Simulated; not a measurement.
# La3Ni2Sn7: what a change of basis.ecutwfc, scf.max_iter does

All numbers are calculated (PBEsol, no spin polarisation, no spin-orbit coupling; PAW set soft_2, 420 eV, k-mesh 8×8×8), not measured. These are the settings of the reference run.

Cell:

```yaml
crystal:
  lattice:
    - [2.29433, -13.67406, 0.00000]
    - [2.29433, 13.67406, 0.00000]
    - [0.00000, 0.00000, 4.58217]
  atoms:
    - { symbol: La, position: [0.18430, 0.81570, 0.00000] }
    - { symbol: La, position: [0.81570, 0.18430, 0.00000] }
    - { symbol: La, position: [0.50000, 0.50000, 0.50000] }
    - { symbol: Ni, position: [0.37221, 0.62779, 0.50000] }
    - { symbol: Ni, position: [0.62779, 0.37221, 0.50000] }
    - { symbol: Sn, position: [0.08943, 0.91057, 0.50000] }
    - { symbol: Sn, position: [0.91057, 0.08943, 0.50000] }
    - { symbol: Sn, position: [0.28152, 0.71848, 0.50000] }
    - { symbol: Sn, position: [0.71848, 0.28152, 0.50000] }
    - { symbol: Sn, position: [0.00000, 0.00000, 0.00000] }
    - { symbol: Sn, position: [0.58925, 0.41075, 0.00000] }
    - { symbol: Sn, position: [0.41075, 0.58925, 0.00000] }
```

The reference run of this cell is solved again as a single point with these keys changed:

| key | reference run | changed run |
| --- | --- | --- |
| basis.ecutwfc | 420 | 400 K |
| scf.max_iter | not typed | 60 |

Question: Does this change matter?

Answer: It is refused before the calculation starts. Message: Error: inconsistent input (basis.ecutwfc, kpoints): the smallest per-k basis holds n_pw = 0 plane waves (k-point 1, counted from 0 among those solved) but the deck needs at least 85 band(s) per channel, and no run solves more bands than the smallest per-k basis has plane waves; raise basis.ecutwfc until the smallest per-k basis, which caps the automatic band count, holds at least 85 plane waves
